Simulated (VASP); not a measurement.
# MgSi (P4/mmm) in VASP: further runs

The runs below take MgSi through single point, with HSE(alpha, omega).

All numbers are computed with VASP 6.6.1; they aren't measurements. Logs are shortened: lines on timing, memory, paths and dates and some standing lists are left out, and cuts for length are marked.

**1. The crystal as given**

Symmetry: P4/mmm, No. 123, tetragonal system. Conventional cell: a = 2.908 Å, b = 2.908 Å, c = 4.103 Å, α = 90.00°, β = 90.00°, γ = 90.00°. Si (site symmetry 4/mmm) is surrounded by 8 Mg at 2.90 Å and 4 Si at 2.91 Å. Around Mg (site symmetry 4/mmm) lie 8 Si at 2.90 Å and 4 Mg at 2.91 Å.

The cell comes from a database or a generator and needn't be the stable form of this composition.

**2. Single point, HSE(alpha, omega)**

Input file POSCAR:

```
MgSi
1.0
    2.9083940000      0.0000000000      0.0000000000
    0.0000000000      2.9083940000      0.0000000000
    0.0000000000      0.0000000000      4.1034270000
Si Mg
1 1
Direct
    0.5000000000      0.5000000000      0.5000000000
    0.0000000000      0.0000000000      0.0000000000
```

Input file INCAR.step1:

```
PREC = Accurate
ENCUT = 520
EDIFF = 1E-5
ISMEAR = -1
SIGMA = 0.05
LREAL = False
LASPH = True
NELM = 60
ALGO = Normal
ISIF = 2
LWAVE = True
LCHARG = False
NBANDS = 10
GGA = PE
```

Input file INCAR.step2:

```
PREC = Accurate
ENCUT = 520
EDIFF = 1E-7
ISMEAR = -1
SIGMA = 0.05
LREAL = False
LASPH = True
NELM = 60
ALGO = Normal
ISIF = 2
LWAVE = False
LCHARG = False
GGA = PE
LHFCALC = True
HFSCREEN = 0.2
AEXX = 0.2
PRECFOCK = Fast
NBANDS = 10
ISTART = 1
```

Input file KPOINTS:

```
regular mesh
0
Gamma
  5 5 4
```

Potentials or basis: VASP PAW PBE potentials, release 64 (Si, Mg).

Command:

```sh
$ cat potpaw_PBE.64/Si/POTCAR potpaw_PBE.64/Mg/POTCAR > POTCAR
$ cp INCAR.step1 INCAR
$ mpirun -np 1 vasp_std > vasp.out
$ cp INCAR.step2 INCAR
$ mpirun -np 1 vasp_std > vasp.out
```

OUTCAR:

```text
PREC = Accurate
   ENCUT = 520
   EDIFF = 1E-7
   ISMEAR = -1
   LREAL = False
   LASPH = True
   NELM = 60
   ISIF = 2
   GGA = PE
   LHFCALC = True
   HFSCREEN = 0.2
   AEXX = 0.2
   PRECFOCK = Fast
   ISTART = 1

 ion  position               nearest neighbor table
   1  0.500  0.500  0.500-   2 2.90   2 2.90   2 2.90   2 2.90   2 2.90   2 2.90   2 2.90   2 2.90

   2  0.000  0.000  0.000-   1 2.90   1 2.90   1 2.90   1 2.90   1 2.90   1 2.90   1 2.90   1 2.90

  LATTYP: Found a simple tetragonal cell.
 ALAT       =     2.9083940000
 C/A-ratio  =     1.4108910278

  Lattice vectors:

 A1 = (   2.9083940000,   0.0000000000,   0.0000000000)
 A2 = (   0.0000000000,   2.9083940000,   0.0000000000)
 A3 = (   0.0000000000,   0.0000000000,   4.1034270000)

Analysis of symmetry for initial positions (statically):
=====================================================================
 Subroutine PRICEL returns:
 Original cell was already a primitive cell.

 Routine SETGRP: Setting up the symmetry group for a
 simple tetragonal supercell.

 Subroutine GETGRP returns: Found 16 space group operations
 (whereof 16 operations were pure point group operations)
 out of a pool of 16 trial point group operations.

The static configuration has the point symmetry D_4h.

Analysis of symmetry for dynamics (positions and initial velocities):
=====================================================================
 Subroutine PRICEL returns:
 Original cell was already a primitive cell.

 Routine SETGRP: Setting up the symmetry group for a
 simple tetragonal supercell.

 Subroutine GETGRP returns: Found 16 space group operations
 (whereof 16 operations were pure point group operations)
 out of a pool of 16 trial point group operations.

The dynamic configuration has the point symmetry D_4h.

 Subroutine INISYM returns: Found 16 space group operations
 (whereof 16 operations are pure point group operations),
 and found     1 'primitive' translations

----------------------------------------------------------------------------------------

                                     Primitive cell

  volume of cell :      34.7099

  direct lattice vectors                    reciprocal lattice vectors
     2.908394000  0.000000000  0.000000000     0.343832369  0.000000000  0.000000000
     0.000000000  2.908394000  0.000000000     0.000000000  0.343832369  0.000000000
     0.000000000  0.000000000  4.103427000     0.000000000  0.000000000  0.243698743

  length of vectors
     2.908394000  2.908394000  4.103427000     0.343832369  0.343832369  0.243698743

  position of ions in fractional coordinates (direct lattice)
     0.500000000  0.500000000  0.500000000
     0.000000000  0.000000000  0.000000000

  ion indices of the primitive-cell ions
   primitive index   ion index
                 1           1
                 2           2

----------------------------------------------------------------------------------------

 KPOINTS: regular mesh

Automatic generation of k-mesh.
 Grid dimensions read from file:
 generate k-points for:    5    5    4

 Generating k-lattice:

  Cartesian coordinates                     Fractional coordinates (reciprocal lattice)
     0.068766474  0.000000000  0.000000000     0.200000000  0.000000000  0.000000000
     0.000000000  0.068766474  0.000000000     0.000000000  0.200000000  0.000000000
     0.000000000  0.000000000  0.060924686     0.000000000  0.000000000  0.250000000

  Length of vectors
     0.068766474  0.068766474  0.060924686

  Shift w.r.t. Gamma in fractional coordinates (k-lattice)
     0.000000000  0.000000000  0.000000000

 Subroutine IBZKPT returns following result:
 ===========================================

 Found     18 irreducible k-points:

 Following reciprocal coordinates:
            Coordinates               Weight
  0.000000  0.000000  0.000000      1.000000
  0.200000  0.000000  0.000000      4.000000
  0.400000  0.000000  0.000000      4.000000
  0.200000  0.200000  0.000000      4.000000
  0.400000  0.200000  0.000000      8.000000
  0.400000  0.400000  0.000000      4.000000
[... 10 lines left out ...]
  0.400000  0.200000  0.500000      8.000000
  0.400000  0.400000  0.500000      4.000000
   k-points           NKPTS =     18   k-points in BZ     NKDIM =    100   number of bands    NBANDS=     10
   number of dos      NEDOS =    301   number of ions     NIONS =      2
   total plane-waves  NPLWV =  18432
   dimension x,y,z NGX =    24 NGY =   24 NGZ =   32
   dimension x,y,z NGXF=    48 NGYF=   48 NGZF=   64
   ions per type =               1   1
   NGX,Y,Z   is equivalent  to a cutoff of  13.72, 13.72, 12.96 a.u.
   NGXF,Y,Z  is equivalent  to a cutoff of  27.44, 27.44, 25.93 a.u.
 SYSTEM =  unknown system
   PREC   = accura    normal or accurate (medium, high low for compatibility)
   ISTART =      1    job   : 0-new  1-cont  2-samecut
   ICHARG =      0    charge: 1-file 2-atom 10-const
   ISPIN  =      1    spin polarized calculation?
   LNONCOLLINEAR =      F non collinear calculations
   LSORBIT =      F    spin-orbit coupling
   LASPH  =      T    aspherical Exc in radial PAW
   ENCUT  =  520.0 eV  38.22 Ry    6.18 a.u.   5.41  5.41  7.63*2*pi/ulx,y,z
   NELM   =     60;   NELMIN=  2; NELMDL=  0     # of ELM steps
   EDIFF  = 0.1E-06   stopping-criterion for ELM
   LREAL  =      F    real-space projection
   EDIFFG = 0.1E-05   stopping-criterion for IOM
   NSW    =      0    number of steps for IOM
   IBRION =     -1    ionic relax: 0-MD 1-quasi-New 2-CG
   NFREE  =      0    steps in history (QN), initial steepest desc. (CG)
   ISIF   =      2    stress and relaxation
   ISYM   =      3    0-nonsym 1-usesym 2-fastsym
   POTIM  = 0.5000    time-step for ionic-motion
   TEBEG  =    0.0;   TEEND  =   0.0 temperature during run
   PSTRESS=    0.0 pullay stress
   NELECT =       6.0000    total number of electrons
   NUPDOWN=      -1.0000    fix difference up-down
   EMIN   =  10.00;   EMAX   =-10.00  energy-range for DOS
   EFERMI =   0.00;   METHOD = LEGACY
   ISMEAR =    -1;   SIGMA  =   0.05  broadening in eV -4-tet -1-fermi 0-gaus
   EFERMI_NEDOS =   21; number of points for ismear=-14 and -15
   IALGO  =     38    algorithm
   IMIX   =      1    mixing-type and parameters
     AMIX     =   0.40;   BMIX     =  1.00
     AMIX_MAG =   1.60;   BMIX_MAG =  1.00
  volume/ion in A,a.u.               =      17.35       117.12
  Fermi-wavevector in a.u.,A,eV,Ry     =   0.911957  1.723348 11.315488  0.831665
  Thomas-Fermi vector in A             =   2.036296
   LORBIT       =      0    0 simple, 1 ext, 2 COOP (PROOUT), +10 PAW based schemes
   GGA     = PE    functional components
   LHFCALC =     T    Hartree Fock is set to
   PRECFOCK=fast      Normal, Fast or Accurate (Low or Medium for compatibility)
   ENCUT4O =  -1.0   cutoff for four orbital integrals eV
   NKREDX  =     1    reduce k-point grid by
   NKREDY  =     1    reduce k-point grid by
   NKREDZ  =     1    reduce k-point grid by
   AEXX    =    0.2000 exact exchange contribution
   HFSCREEN=    0.2000 screening length (either q_TF or 0.3 A-1)
   HFSCREENC=   0.2000 screening length for correlation (either q_TF or 0.3 A-1)
   ENCUTFOCK=  -1.0 apply spherical cutoff to Coloumb kernel
   IVDW    =     0    specifies the selected vdW correction
   LEPSILON=     F    determine dielectric tensor
   LRPA    =     F    only Hartree local field effects (RPA)
 non-spin polarized calculation
  energy-cutoff  :      520.00
  volume of cell :       34.71
 maximum number of plane-waves:       952
 NGX is ok and might be reduce to    24
  NGX = 12; NGY = 12; NGZ = 18

 number of electron       6.0000000 magnetization

 Free energy of the ion-electron system (eV)
  ---------------------------------------------------
  ext. energy  EPLUGINS =         0.00000000
  ---------------------------------------------------
  free energy    TOTEN  =        -7.20452108 eV

  energy without entropy =       -7.19598527  energy(sigma->0) =       -7.20025317

 E-fermi :   6.1670     XC(G=0):  -8.5281

 val. band max:        6.1035632608   @ k =   0.2000   0.0000   0.2500
 cond. band min:       6.2702829872   @ k =   0.2000   0.2000   0.2500
 fundamental gap:      0.1667197263
 Fermi energy:         6.1670133040

 k-point     1 :       0.0000    0.0000    0.0000
  band No.  band energies     occupation
      1      -6.3882      2.00000
      2       2.8411      2.00000
      3       5.1429      2.00000
      4      10.9549      0.00000
      5      10.9549      0.00000
      6      11.9655      0.00000
      7      15.1009      0.00000
      8      19.4317      0.00000
      9      19.4317      0.00000
     10      19.8333      0.00000

 k-point     2 :       0.2000    0.0000    0.0000
  band No.  band energies     occupation
      1      -5.6538      2.00000
      2       3.4957      2.00000
      3       5.6392      1.99995
      4       5.9929      1.94034
      5      11.5327      0.00000
      6      14.0886      0.00000
      7      14.6162      0.00000
      8      16.0441      0.00000
      9      19.8594      0.00000
     10      20.0901      0.00000

 k-point     3 :       0.4000    0.0000    0.0000
  band No.  band energies     occupation
      1      -3.5758      2.00000
      2       0.8167      2.00000
      3       5.2539      2.00000
      4       8.0405      0.00000
      5      10.2506      0.00000
      6      11.9141      0.00000
      7      12.9446      0.00000
      8      16.1700      0.00000
      9      18.1178      0.00000
     10      19.8996      0.00000
[... 170 lines left out ...]
 k-point    17 :       0.4000    0.2000    0.5000
  band No.  band energies     occupation
      1      -1.8401      2.00000
      2       1.7523      2.00000
      3       2.5036      2.00000
      4       6.4037      0.01745
      5       9.1903      0.00000
      6      12.7937      0.00000
      7      13.7584      0.00000
      8      16.8017      0.00000
      9      18.4857      0.00000
     10      18.5992      0.00000

 k-point    18 :       0.4000    0.4000    0.5000
  band No.  band energies     occupation
      1       0.2321      2.00000
      2       3.7547      2.00000
      3       3.8723      2.00000
      4       4.8239      2.00000
      5       7.9139      0.00000
      6       8.4664      0.00000
      7       9.4108      0.00000
      8      13.4378      0.00000
      9      19.3331      0.00000
     10      20.4688      0.00000

------------------------ aborting loop because EDIFF is reached ----------------------------------------

  FORCE on cell =-STRESS in cart. coord.  units (eV):
  Direction    XX          YY          ZZ          XY          YZ          ZX
  --------------------------------------------------------------------------------------
  -------------------------------------------------------------------------------------
  Total       -0.4897463     -0.4897463      0.6290425      0.0000000     -0.0000000      0.0000000
  in kB      -22.6062529    -22.6062529     29.0360411      0.0000000     -0.0000000      0.0000000
  external PRESSURE =      -5.3921549 kB  Pullay stress =       0.0000000 kB

 VOLUME and BASIS-vectors are now :
 -----------------------------------------------------------------------------
  energy-cutoff  :      520.00
  volume of cell :       34.71
      direct lattice vectors                 reciprocal lattice vectors
     2.908394000  0.000000000  0.000000000     0.343832369  0.000000000  0.000000000
     0.000000000  2.908394000  0.000000000     0.000000000  0.343832369  0.000000000
     0.000000000  0.000000000  4.103427000     0.000000000  0.000000000  0.243698743

 POSITION                                       TOTAL-FORCE (eV/Angst)
 -----------------------------------------------------------------------------------
      1.45420      1.45420      2.05171         0.000000      0.000000      0.000000
      0.00000      0.00000      0.00000         0.000000      0.000000      0.000000
 -----------------------------------------------------------------------------------
    total drift:                               -0.000001      0.000000     -0.000003

  FREE ENERGIE OF THE ION-ELECTRON SYSTEM (eV)
  ---------------------------------------------------
  free  energy   TOTEN  =        -7.2045210752 eV

  energy  without entropy=       -7.1959852713  energy(sigma->0) =       -7.20025317
```

Wall time 2.5 min (1 thread of AMD EPYC 7R43 (Zen 3), shared host); peak memory 0.22 GiB.

What came out:

- Free energy: -7.2045 eV
- Pressure: -0.5 GPa
- Band gap on the k mesh: none (metal or under the smearing width)

Stress tensor (GPa, compression positive):
```
-2.26  0.00  0.00
 0.00 -2.26  0.00
 0.00  0.00  2.90
```

Levels at points of the mesh, in eV from the Fermi level:
```csv
k point,band 1,band 2,band 3,band 4,band 5,band 6,band 7
"(0.00, 0.00, 0.00)",-12.56,-3.33,-1.02,4.79,4.79,5.80,8.93
"(0.00, 0.00, 0.50)",-11.46,-7.98,5.34,5.34,7.23,8.21,9.03
```

Caveat: the k mesh is coarse (spacing up to 0.43 Å⁻¹), so the values aren't converged, least of all with exact exchange; the PAW data sets were made with another functional, which shifts forces and pressure a little.

(Part 1 of 2 ends here.)
